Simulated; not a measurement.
# ZrRu2, relaxed

The start is ZrRu2, a database structure at a slightly changed volume. Where does it settle when we relax cell and atoms, and what is it like there?

Method: DFT, r2SCAN, no spin polarisation, plane waves, PAW.

### Step 1. The system as given

It takes space group P6_3/mmc (No. 194, hexagonal). Conventional cell: a = 5.086 Å, b = 5.086 Å, c = 8.417 Å, α = 90.00°, β = 90.00°, γ = 120.00°. Around Zr (site symmetry 3m) lie 12 Ru at 2.98 to 3.01 Å and 4 Zr at 3.09 to 3.23 Å. Around Ru (site symmetry mm2) lie 6 Ru at 2.54 to 2.57 Å. Around Ru (site symmetry -3m) lie 6 Ru at 2.57 Å.

The coordinates stand in the input below.

It starts from an earlier solution of the starting cell (checkpoint.read).

### Step 2. The relaxation

input.yaml reads:

```yaml
crystal:
  lattice:
    - [5.08549928, 0.0, 0.0]
    - [-2.54274964, 4.40417493, 0.0]
    - [0.0, 0.0, 8.41713935]
  atoms:
    - { symbol: Zr, position: [0.3333, 0.6667, 0.058] }
    - { symbol: Zr, position: [0.6666, 0.3333, 0.558] }
    - { symbol: Zr, position: [0.3333, 0.6667, 0.442] }
    - { symbol: Zr, position: [0.6667, 0.3334, 0.942] }
    - { symbol: Ru, position: [0.833, 0.666, 0.25] }
    - { symbol: Ru, position: [0.167, 0.833, 0.75] }
    - { symbol: Ru, position: [0.334, 0.167, 0.25] }
    - { symbol: Ru, position: [0.167, 0.334, 0.75] }
    - { symbol: Ru, position: [0.833, 0.167, 0.25] }
    - { symbol: Ru, position: [0.666, 0.833, 0.75] }
    - { symbol: Ru, position: [0.0, 0.0, 0.0] }
    - { symbol: Ru, position: [0.0, 0.0, 0.5] }
  symmetry: { tolerance: 0.0003 }
kpoints:
  mp_grid: { grid: [6, 6, 4], shift: [0, 0, 0] }
magnetization:
  spin_polarized: false
scf:
  occupations: { method: cold, width: 0.1698 }
  lower_state_search: "off"
hamiltonian:
  pseudopotentials: { kind: paw }
  xc: r2scan
basis:
  ecutwfc: 500
  fft_grid_basis: typed
relax:
  max_steps: 40
  cell: { p_target: 0.0 }
  f_tol: 0.03
output:
  forces: true
  stress: true
  eigenvalues: true
  bader: true
  populations: true
  elf: true
  write_potential: true
  volumetric_format: npy
  dos:
    e_range: [-12, 8]
    de: 0.05
    projected: { site_lists: { Ru: [Ru], Zr: [Zr] } }
checkpoint:
  read: saved_state
```

The run is started by

```sh
$ dft run input.yaml --threads 2 --pin off --max-ram 3584MiB --backend cpu --events-out ev --progress --plain --runs-dir out
```

Standard output, cut to the lines that bear on the results:

```text
Warning: the atoms were moved onto the symmetric positions of the space group found under crystal.symmetry.tolerance 3.0e-4 (fractional; no operation is sought that the atoms, as they stand in a round, miss by more than twice it, and no atom is moved by as much as it), and the run uses [...]
Warning: RAYON_NUM_THREADS=2 ignored (pool sized by the plan → 2); use --threads N
[...]
Pseudopotentials: kind: paw
Pseudopotential: Zr, paw, valence charge 12, recommended cutoff 500 eV (meta_gga), Zr.paw
Pseudopotential: Ru, paw, valence charge 16, recommended cutoff 500 eV (meta_gga), Ru.paw
Functional definition: r2SCAN
[...]
Crystal: 12 atoms, lattice volume = 188.522 Å³
Basis set: ecut = 500 eV, 4795 PW (Γ), exchange–correlation on 160×160×256 points (64 copies of the dense FFT grid, shifted against one another)
Bands: 106, of which v1, the nominal top of the filled ones, is band 88 counted from 1 (87 counted from 0)
Symmetry: 24 space group operations
Space group: P63/mmc (ITA 194), of the structure as read, at distance tolerance 1.7e-3 Å
k-points: 21 of 144
[...]
SCF iter   1: F=—  HF=-63910.061006 eV  |F-HF|=—  |Δ(HF+E_count)|=         —  Δρ=2.58e-3  dr2=7.38e-3  dr2_τ=1.23e-2  ethr=4.06e-6  ⟨swp⟩=3.0  Hψ=11265  notcnv=0
[...]
relax step   1: F+E_penalty+E_count = -63910.08101222 eV  Δ(F+E_penalty+E_count) = +0.000e0 eV  max|allowed force component| = 1.056e0 eV/Å  Δτ_max = 0.0000 Å  P = +10.456 GPa  Ω = 188.522 Å³  (8 SCF iters, dr2 threshold 1.00e-7 eV, accepted)
[...]
relax step   2: F+E_penalty+E_count = -63909.80338889 eV  Δ(F+E_penalty+E_count) = +2.776e-1 eV  max|allowed force component| = 1.548e0 eV/Å  Δτ_max = 0.1951 Å  P = -9.301 GPa  Ω = 205.886 Å³  energy of the carried Pulay correction = -1.217e-2 eV  (10 SCF iters, dr2 threshold 1.20e-6 eV, [...]
SCF iter  13: F=-63910.538956 eV  HF=-63910.538956 eV  |F-HF|=5.09e-11  |Δ(HF+E_count)|=  1.46e-11  S|Δr|=    0.00e0  Δρ=2.03e-7  dr2=9.43e-11  dr2_τ=7.15e-12  ethr=1.00e-12  ⟨swp⟩=8.9  Hψ=10990  notcnv=0
the search or the solves at the SCF's close seem to have found levels that the self-consistency loop had missed (the run counts 2). By its estimate they hold under 1e-12 electrons; where the run keeps them, the occupations were computed again with them
[...]
```

### Step 3. The log goes on

Output, continued:

```text
relax step   3: F+E_penalty+E_count = -63910.53895551 eV  Δ(F+E_penalty+E_count) = -4.579e-1 eV  max|allowed force component| = 4.242e-1 eV/Å  Δτ_max = 0.0739 Å  P = -2.103 GPa  Ω = 197.954 Å³  energy of the carried Pulay correction = -6.745e-3 eV  (13 SCF iters, accepted)
[... 13 lines left out ...]
relax step   4: F+E_penalty+E_count = -63910.57542131 eV  Δ(F+E_penalty+E_count) = -3.647e-2 eV  max|allowed force component| = 6.773e-2 eV/Å  Δτ_max = 0.0187 Å  P = +0.430 GPa  Ω = 195.870 Å³  energy of the carried Pulay correction = -5.283e-3 eV  (7 SCF iters, dr2 threshold 1.20e-6 eV, accepted)
[... 11 lines left out ...]
relax step   5: F+E_penalty+E_count = -63910.57702040 eV  Δ(F+E_penalty+E_count) = -1.599e-3 eV  max|allowed force component| = 1.247e-2 eV/Å  Δτ_max = 0.0053 Å  P = -0.012 GPa  Ω = 196.191 Å³  energy of the carried Pulay correction = -5.510e-3 eV  (7 SCF iters, dr2 threshold 8.80e-7 eV, accepted)
[... 11 lines left out ...]
relax step   6: F+E_penalty+E_count = -63910.57706704 eV  Δ(F+E_penalty+E_count) = -4.664e-5 eV  max|allowed force component| = 1.952e-3 eV/Å  Δτ_max = 0.0005 Å  P = -0.000 GPa  Ω = 196.180 Å³  energy of the carried Pulay correction = -5.502e-3 eV  (7 SCF iters, dr2 threshold 1.21e-8 eV, accepted)
Initial wavefunctions: pseudopotential atomic-orbital guess (no wavefunctions were taken with the density)
iter 1 solved again at ethr=1.46e-7 eV; its pass at ethr=3.10e-3 eV (dr2=2.57e-4 eV) is discarded
SCF iter   1: F=—  HF=-63910.580947 eV  |F-HF|=—  |Δ(HF+E_count)|=         —  Δρ=4.47e-4  dr2=1.23e-5  dr2_τ=5.51e-5  ethr=1.46e-7  ⟨swp⟩=3.4  Hψ=12803  notcnv=0
preconditioner: auto → Kerker (q_TF=auto, 2.679 Å⁻¹)  [metal: Δε(μ)=0.008 eV  Ē_g=4.519 eV  σ=0.170 eV  W_gap=0.03  n_scr=66 (ndim 8)  ℏωp=23.7 eV  f_vac=0.000  D(μ)=12.36/eV (n_scr^D=134)]
SCF iter   2: F=—  HF=-63910.582532 eV  |F-HF|=—  |Δ(HF+E_count)|=   1.58e-3  S|Δr|=    0.00e0  Δρ=2.28e-4  dr2=3.98e-6  dr2_τ=3.98e-5  ethr=6.97e-9  ⟨swp⟩=2.0  Hψ=3501  notcnv=0
SCF iter   3: F=—  HF=-63910.582979 eV  |F-HF|=—  |Δ(HF+E_count)|=   4.47e-4  S|Δr|=    0.00e0  Δρ=5.02e-5  dr2=5.30e-6  dr2_τ=1.42e-6  ethr=2.26e-9  ⟨swp⟩=2.0  Hψ=3345  notcnv=0
SCF iter   4: F=—  HF=-63910.582988 eV  |F-HF|=—  |Δ(HF+E_count)|=   9.39e-6  S|Δr|=    0.00e0  Δρ=8.87e-6  dr2=1.71e-7  dr2_τ=2.49e-8  ethr=2.26e-9  ⟨swp⟩=2.1  Hψ=2690  notcnv=0
SCF iter   5: F=—  HF=-63910.582988 eV  |F-HF|=—  |Δ(HF+E_count)|=   3.73e-8  S|Δr|=    0.00e0  Δρ=4.75e-6  dr2=2.71e-8  dr2_τ=3.90e-9  ethr=9.72e-11  ⟨swp⟩=2.0  Hψ=2818  notcnv=0
SCF iter   6: F=—  HF=-63910.582988 eV  |F-HF|=—  |Δ(HF+E_count)|=   3.00e-8  S|Δr|=    0.00e0  Δρ=1.60e-6  dr2=5.26e-9  dr2_τ=5.11e-10  ethr=1.54e-11  ⟨swp⟩=2.0  Hψ=3691  notcnv=0
SCF iter   7: F=—  HF=-63910.582988 eV  |F-HF|=—  |Δ(HF+E_count)|=   2.67e-9  S|Δr|=    0.00e0  Δρ=5.23e-7  dr2=6.46e-10  dr2_τ=3.45e-11  ethr=2.99e-12  ⟨swp⟩=2.0  Hψ=3562  notcnv=0
SCF iter   8: F=-63910.582988 eV  HF=-63910.582988 eV  |F-HF|=2.18e-11  |Δ(HF+E_count)|=  2.40e-10  S|Δr|=    0.00e0  Δρ=1.25e-7  dr2=4.29e-11  dr2_τ=2.96e-12  ethr=1.00e-12  ⟨swp⟩=5.0  Hψ=11012  notcnv=0
SCF 7 converged in 8 iterations: F = -63910.582988 eV  dr2 = 4.29e-11
relax step   7: F+E_penalty+E_count = -63910.58298833 eV  Δ(F+E_penalty+E_count) = -5.921e-3 eV  max|allowed force component| = 2.283e-3 eV/Å  Δτ_max = 0.0000 Å  P = +0.015 GPa  Ω = 196.180 Å³  stress off target by 2.19e-2 GPa  SCF on the basis re-selected at this cell (its energy is not comparable with the rows above)  (8 SCF iters)
basis re-selected at this cell: Δ(F+E_penalty+E_count) = -5.921e-3 eV, ΔP = +0.015 GPa vs the last step (what re-selecting the basis moved, of the pressure what is left beyond the Pulay correction that the steps carried, after the strain that the cell walked since its last selection, with what the two solves' SCF thresholds leave and, on support functions, any second-order correction that the steps lacked; it is no measure of the basis error at this ecutwfc). This SCF's stress stands 2.19e-2 GPa from its target on what of the cell is left free (relax.cell.stress_tol is 5.00e-2 GPa) and its largest allowed force component is 2.28e-3 eV/Å (relax.f_tol is 3.00e-2 eV/Å): within both
SCF converged after 8 iterations
Stability not checked: this state was not tested for a lower state beside it, because cold or Methfessel-Paxton smearing, or corrected tetrahedra, fill the levels in a way that the test cannot read (fill_not_monotonic; see scf.lower_state_search)
Free energy (F): -63910.582988 eV
Harris-Foulkes:  -63910.582988 eV  (|F-HF|=2.18e-11)
Internal energy: -63910.587866 eV  (E = F + TS)
E sigma→0 (E₀):  -63910.584614 eV
Entropy (-TS):   0.004878 eV (0.407 meV/atom)
Fermi energy:    19.594547 eV
--- Per-component energies (eV) ---
  E_band       = -1174.548384
  E_kinetic    = 5446.265386
  E_local      = -14711.022440  (includes V_loc(G=0)·N_el)
  E_nonlocal   = 3058.341044
  E_hartree    = 4983.048755
  E_xc         = -2098.808325
  E_vxc        = -2983.805894  (∫ρ·V_xc dr)
  E_paw        = -39714.890363  (= ΣΔE_a)
  E_vpaw       = -2151.542896  (= ΣTr[D̂ρ^β])
  E_aug_tail   = 0.000730  (compensation charges beyond the density's cutoff)
  E_vtau       = 201.118016  (kinetic-family band-sum trace: ∫τ·v_τ [+ j·A + Jᵃ·Aᵃ] dr)
  E_ewald      = -20870.376043
  E_core_change = -3.146611  (= ΣΔE_core)
  E_smearing   = 0.004878  (= −TS)
  E_closure    = -0.000000  (closes the sum)
  Σ components = -63910.582988   (vs F -63910.582988, Δ=0.00e0)
--- Forces (eV/Å), atoms counted from 1 ---
  atom   1  Zr    -0.00000000    -0.00000000     0.00136418
  atom   2  Zr    -0.00000000     0.00000000     0.00136418
  atom   3  Zr    -0.00000000    -0.00000000    -0.00136418
  atom   4  Zr    -0.00000000     0.00000000    -0.00136418
  atom   5  Ru     0.00000000    -0.00228301     0.00000000
  atom   6  Ru     0.00197714    -0.00114150     0.00000000
  atom   7  Ru     0.00197714     0.00114150     0.00000000
  atom   8  Ru    -0.00000000     0.00228301     0.00000000
  atom   9  Ru    -0.00197714     0.00114150     0.00000000
  atom  10  Ru    -0.00197714    -0.00114150     0.00000000
  atom  11  Ru    -0.00000000    -0.00000000    -0.00000000
  atom  12  Ru    -0.00000000     0.00000000     0.00000000
  max |Σ_I F_I| component: 1.91e-17 eV/Å
--- Stress (GPa, compression-positive) ---
        0.021883      -0.000000       0.000000
        0.000000       0.021883       0.000000
        0.000000       0.000000       0.001617
  P = ⅓ Tr σ = 0.0151 GPa (0.151 kbar)
--- Band table (eV; the first three rows and the last of 21) ---
  k-point 0: bands = ["-55.3979", "-55.3829", "-55.2105", "-55.2105", "-55.2105", "-55.2105", "-55.0805", "-55.0648", "-31.0692", "-31.0393", "-30.9914", "-30.9586", "-25.4266", "-25.3331", "-24.8698", "-24.7847", "-24.7847", "-24.7662", "-24.7662", "-24.5684", "-24.5684", "-24.5582", "-24.4037", "-24.4037", "-24.3010", "-24.2671", "-24.2671", "-24.1152", "-24.1151", "-24.0913", "-24.0913", "-24.0861", "-24.0737", "-24.0737", "-24.0467", "-24.0467", "-8.5660", "-8.5449", "-8.5191", "-8.5191", "-8.4940", "-8.4940", "-8.2381", "-8.2134", "-8.2134", "-8.2054", "-8.1828", "-8.1828", "12.1185", "13.2994", "13.3400", "13.9111", "14.5100", "14.5100", "14.5610", "14.8793", "14.8979", "14.8979", "14.9762", "15.3274", "15.3274", "15.4004", "15.7541", "15.7541", "16.0158", "16.0158", "16.3076", "16.6891", "16.6891", "16.8449", "16.8449", "17.6826", "17.6826", "17.9261", "18.7469", "18.7469", "18.9254", "18.9289", "18.9289", "19.0596", "19.0596", "19.2055", "19.2055", "19.2720", "19.2720", "19.3114", "19.4417", "19.5114", "19.6499", "19.6499", "19.8658", "19.8762", "19.8762", "20.1433", "20.1433", "20.9777", "21.0726", "21.0726", "21.5816", "21.5816", "22.1153", "22.1153", "22.4829", "22.4844", "22.5135", "22.5135"]
  k-point 1: bands = ["-55.3958", "-55.3852", "-55.2105", "-55.2105", "-55.2105", "-55.2105", "-55.0781", "-55.0670", "-31.0661", "-31.0458", "-30.9845", "-30.9622", "-25.4157", "-25.3507", "-24.8306", "-24.7826", "-24.7826", "-24.7698", "-24.7698", "-24.6216", "-24.5505", "-24.5505", "-24.4419", "-24.4419", "-24.2491", "-24.2293", "-24.2293", "-24.1182", "-24.1182", "-24.1152", "-24.1151", "-24.1071", "-24.0615", "-24.0615", "-24.0479", "-24.0479", "-8.5619", "-8.5468", "-8.5157", "-8.5157", "-8.4979", "-8.4979", "-8.2346", "-8.2113", "-8.2086", "-8.2086", "-8.1870", "-8.1870", "12.2824", "13.1024", "13.3863", "13.9594", "14.2406", "14.5504", "14.5504", "14.6731", "14.8036", "14.8036", "15.0920", "15.4511", "15.4511", "15.4527", "15.8109", "15.8109", "15.9266", "15.9266", "16.3619", "16.3619", "16.9025", "17.2489", "17.2489", "17.8130", "17.8130", "18.0294", "18.4395", "18.4395", "18.5853", "18.5853", "18.6867", "18.9853", "19.1401", "19.1401", "19.2504", "19.2504", "19.3300", "19.3992", "19.3992", "19.4221", "19.6406", "19.6406", "19.8757", "19.8757", "20.2362", "20.4216", "20.4216", "21.0919", "21.0919", "21.5099", "21.5099", "21.5150", "22.1150", "22.1150", "22.2768", "22.4443", "22.4443", "22.4831"]
  k-point 2: bands = ["-55.3906", "-55.3906", "-55.2105", "-55.2105", "-55.2105", "-55.2105", "-55.0725", "-55.0725", "-31.0573", "-31.0573", "-30.9720", "-30.9720", "-25.3863", "-25.3863", "-24.7770", "-24.7770", "-24.7770", "-24.7770", "-24.7345", "-24.7345", "-24.5032", "-24.5032", "-24.5032", "-24.5032", "-24.1685", "-24.1685", "-24.1685", "-24.1685", "-24.1665", "-24.1665", "-24.1152", "-24.1152", "-24.0522", "-24.0522", "-24.0522", "-24.0522", "-8.5532", "-8.5532", "-8.5071", "-8.5071", "-8.5071", "-8.5071", "-8.2241", "-8.2241", "-8.1976", "-8.1976", "-8.1976", "-8.1976", "12.6945", "12.6945", "13.5697", "13.5697", "14.4005", "14.4005", "14.6584", "14.6584", "14.6584", "14.6584", "15.3216", "15.3216", "15.6748", "15.6748", "15.6748", "15.6748", "16.0507", "16.0507", "16.0507", "16.0507", "17.7657", "17.7657", "17.7657", "17.7657", "17.9538", "17.9538", "18.2411", "18.2411", "18.2411", "18.2411", "18.3365", "18.3365", "19.2194", "19.2194", "19.2194", "19.2194", "19.3756", "19.3756", "19.4380", "19.4380", "19.4380", "19.4380", "20.3670", "20.3670", "20.3670", "20.3670", "21.0669", "21.0669", "21.2577", "21.2577", "21.2577", "21.2577", "22.2663", "22.2663", "22.2663", "22.2663", "22.4837", "22.4837"]
  k-point 20: bands = ["-55.3257", "-55.3257", "-55.2809", "-55.2809", "-55.2106", "-55.2106", "-55.0680", "-55.0680", "-31.0330", "-31.0330", "-30.9987", "-30.9987", "-24.9786", "-24.9786", "-24.8987", "-24.8987", "-24.6228", "-24.6228", "-24.6003", "-24.6003", "-24.5869", "-24.5869", "-24.5025", "-24.5025", "-24.3298", "-24.3298", "-24.2954", "-24.2954", "-24.2718", "-24.2718", "-24.1453", "-24.1453", "-24.1265", "-24.1265", "-24.0849", "-24.0849", "-8.5853", "-8.5853", "-8.5589", "-8.5589", "-8.4352", "-8.4352", "-8.2875", "-8.2875", "-8.1658", "-8.1658", "-8.1539", "-8.1539", "14.4954", "14.4954", "14.8341", "14.8341", "14.8963", "14.8963", "15.0785", "15.0785", "15.6210", "15.6210", "15.8235", "15.8235", "15.8284", "15.8284", "15.9214", "15.9214", "16.1271", "16.1271", "16.1732", "16.1732", "16.4640", "16.4640", "16.5722", "16.5722", "16.8003", "16.8003", "17.3659", "17.3659", "17.4403", "17.4403", "18.2741", "18.2741", "18.3134", "18.3134", "18.3650", "18.3650", "18.5191", "18.5191", "19.2555", "19.2555", "19.4426", "19.4426", "20.4118", "20.4118", "20.8281", "20.8281", "20.8846", "20.8846", "21.1026", "21.1026", "21.4514", "21.4514", "21.6499", "21.6499", "22.3405", "22.3405", "22.5108", "22.5108"]
--- Relaxed structure (6 steps of the walk, 5 accepted, 1 SCFs on fresh bases) ---
  F+E_penalty+E_count = -63910.58298833 eV   max|allowed force component| = 2.283e-3 eV/Å   (the final SCF, on the basis selected at the relaxed cell)
  cell:  # Å, volume = 196.1802 Å³
    - [5.137666305518728, 7.682120884302993e-34, 0.0]
    - [-2.568833152759364, 4.449349536746561, 0.0]
    - [0.0, 0.0, 8.58208490171073]
  atoms:
    - { symbol: Zr, position: [0.3333333333333332, 0.6666666666666666, 0.06776539040168081] }
    - { symbol: Zr, position: [0.6666666666666669, 0.33333333333333326, 0.5677653904016808] }
    - { symbol: Zr, position: [0.3333333333333332, 0.6666666666666666, 0.4322346095983191] }
    - { symbol: Zr, position: [0.6666666666666669, 0.33333333333333326, 0.932234609598319] }
    - { symbol: Ru, position: [0.8283997519951789, 0.6567995039903575, 0.24999999999999997] }
    - { symbol: Ru, position: [0.17160024800482113, 0.8283997519951788, 0.7499999999999999] }
    - { symbol: Ru, position: [0.3432004960096425, 0.1716002480048212, 0.24999999999999997] }
    - { symbol: Ru, position: [0.17160024800482118, 0.3432004960096424, 0.7499999999999999] }
    - { symbol: Ru, position: [0.8283997519951789, 0.1716002480048212, 0.24999999999999997] }
    - { symbol: Ru, position: [0.6567995039903575, 0.8283997519951788, 0.7499999999999999] }
    - { symbol: Ru, position: [-1.0541686240703682e-17, -1.2216631589549348e-17, 1.373961234606234e-19] }
    - { symbol: Ru, position: [-1.0541686240703682e-17, -1.2216631589549348e-17, 0.49999999999999994] }
--- Löwdin populations: 12 sites ---
  site symbol       q [e]
     0     Zr     11.6396
     1     Zr     11.6396
     2     Zr     11.6396
     3     Zr     11.6396
     4     Ru     16.0480
     5     Ru     16.0480
     6     Ru     16.0480
     7     Ru     16.0480
     8     Ru     16.0480
     9     Ru     16.0480
    10     Ru     16.0594
    11     Ru     16.0594
  spilling = 0.005878 (of n_electrons = 176.000000)
--- Bader charges: 12 sites ---
  site symbol  charge [e]  shift [e]
     0     Zr      1.5895     0.0000
     1     Zr      1.5895     0.0000
     2     Zr      1.5894     0.0000
     3     Zr      1.5895     0.0000
     4     Ru     -0.7871     0.0000
     5     Ru     -0.7871     0.0000
     6     Ru     -0.7871     0.0000
     7     Ru     -0.7871     0.0000
     8     Ru     -0.7871     0.0000
     9     Ru     -0.7871     0.0000
    10     Ru     -0.8176     0.0001
    11     Ru     -0.8176     0.0001
  estimated error of the sums over rays = 5.9e-4 e
```

It took 2.2 min on 2 threads of Intel Xeon 6975P-C (Granite Rapids), shared host; peak memory 1.3 GiB.

The steps of the relaxation:

```tsv
step	energy from step 1 (eV/cell)	largest force component (eV/Å)	pressure (GPa)	volume (Å³)
1	0.0000	1.0561	10.46	188.52
2x	0.2776	1.5475	-9.30	205.89
3	-0.4579	0.4242	-2.10	197.95
4	-0.4944	0.0677	0.43	195.87
5	-0.4960	0.0125	-0.01	196.19
6	-0.4961	0.0020	0.00	196.18
7	-0.5020	0.0023	0.02	196.18
```

Step 1 is the start. Step 7 repeats the geometry before on a plane-wave basis chosen anew for that cell, so the energy can jump there without any move; the table keeps such jumps. 1 step was tried and not accepted (marked x).

| input's cell | before | after | change |
| --- | --- | --- | --- |
| a (Å) | 5.086 | 5.138 | +1.0 % |
| b (Å) | 5.086 | 5.138 | +1.0 % |
| c (Å) | 8.417 | 8.582 | +2.0 % |
| volume (Å³/atom) | 15.71 | 16.35 | +4.1 % |

The largest move, 0.08 Å, apart from the change of the cell, is shared by several atoms, Zr4 among them.

### Step 4. Density of states

Counts of states in windows (eV from the Fermi level; tetrahedra), total and projected:

```tsv
from	to	total	Ru s	Ru d	Zr d
-8.0	-7.0	0.12	0.08	0.02	0.00
-7.0	-6.0	1.33	0.65	0.46	0.02
-6.0	-5.0	5.84	1.29	3.61	0.35
-5.0	-4.0	16.05	1.39	11.60	1.93
-4.0	-3.0	16.10	0.66	13.19	1.73
-3.0	-2.0	15.97	1.01	11.32	2.88
-2.0	-1.0	11.50	0.71	7.97	2.12
-1.0	0.0	12.82	0.39	9.34	2.51
0.0	1.0	12.13	0.23	7.14	3.87
1.0	2.0	11.42	0.31	5.65	4.80
```

The bands computed are complete only to about 2.7 eV above the Fermi level.

### Step 5. How the electrons are shared

By element, from the tables in the log (a charge is positive for electrons lost): Löwdin charges also hold the electrons that the projection spills.

```tsv
element	atoms	Bader charge (e)	Bader volume (Å³)	Löwdin charge (e)
Zr	4	+1.59	13.7	+0.36
Ru	8	-0.82 to -0.79	17.6 to 18.0	-0.06 to -0.05
```

Löwdin charges rest on a small set of atomic orbitals that misses 0.6 % of the electrons, so they need not add up to the cell's charge and can differ from Bader's even in sign.

(Continued in part 2 of 2.)
